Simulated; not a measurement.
**LiBr: changes ranked by their effect on the gap on the k mesh**

```xyz
2
Lattice="0.0000 2.7445 2.7445 2.7445 0.0000 2.7445 2.7445 2.7445 0.0000" Properties=species:S:1:pos:R:3 pbc="T T T"
Li    0.0000    0.0000    0.0000
Br    2.7445    2.7445    2.7445
```

Atoms are numbered in the order listed.

The cell is COD entry 1011363, as deposited and not checked against the literature; nothing was relaxed. It is an old determination, and later ones may differ.

Method: DFT, PBE, all-electron LAPW, scalar-relativistic.

Numerical set-up: a Γ-centred 8×8×8 k mesh, Fermi–Dirac smearing of 0.03 eV, basis error target 0.5 meV/atom, no spin polarisation.

Semilocal functionals give too small gaps.

In this reference run the gap on the k mesh is 4.97 eV. Each change below is made alone, on the same k mesh, with fractional coordinates held unless an atom is moved; x, y and z are the Cartesian axes.

Question: Order the changes by the shift of the gap on the k mesh, most negative first.
A. functional r2scan
B. functional pbesol
C. volume scaled by 1.03
D. volume scaled by 1.06
E. z strained by +1 % at fixed volume
F. volume scaled by 0.9405

Answer: D (-0.24 eV), B (-0.17 eV), C (-0.13 eV), E (-0.03 eV), F (+0.28 eV), A (+0.89 eV).

Cost: 7 timed runs behind this (inputs of 2 atoms) needed 1.9 to 6.5 s of wall time each (median 3.4 s), on one thread (processor not recorded). The program was a development build.
